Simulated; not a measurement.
Cu3Pt: equation of state with LDA

The system is Cu3Pt.

```
CELL_PARAMETERS angstrom
3.71000 0.00000 0.00000
0.00000 3.71000 0.00000
0.00000 0.00000 3.71000
ATOMIC_POSITIONS crystal
Pt 0.00000 0.00000 0.00000
Cu 0.50000 0.50000 0.00000
Cu 0.50000 0.00000 0.50000
Cu 0.00000 0.50000 0.50000
```

```json
{
  "Program": "unnamed code",
  "Task": "equation of state",
  "Functional": "LDA",
  "Potentials or basis": "built-in PAW",
  "Cutoff": "420 eV",
  "Density cutoff": "1680 eV",
  "k mesh": "7 × 7 × 7",
  "Occupations": "fermi-dirac, width 0.05 eV",
  "Spin": "no spin polarisation"
}
```

* Equilibrium volume: 11.97 Å³/atom (rough: see the caveat)
* Bulk modulus: 219 GPa (rough)

Energy against volume, from the lowest point:
| volume (Å³/atom) | energy (meV/atom) |
| --- | --- |
| 12.000 | 0.00 |
| 12.256 | 4.49 |
| 12.511 | 15.40 |
| 12.766 | 31.92 |
| 13.022 | 53.39 |
| 13.277 | 79.16 |
| 13.532 | 108.70 |

All runs of the series together: 25 s on 2 threads of Intel(R) Xeon(R) Processor @ 2.50GHz (Skylake/Cascade Lake) (shared host).

Caveat: the minimum lies near or beyond the end of the volumes run. The run has no spin-orbit coupling, so splittings on Pt are missing.
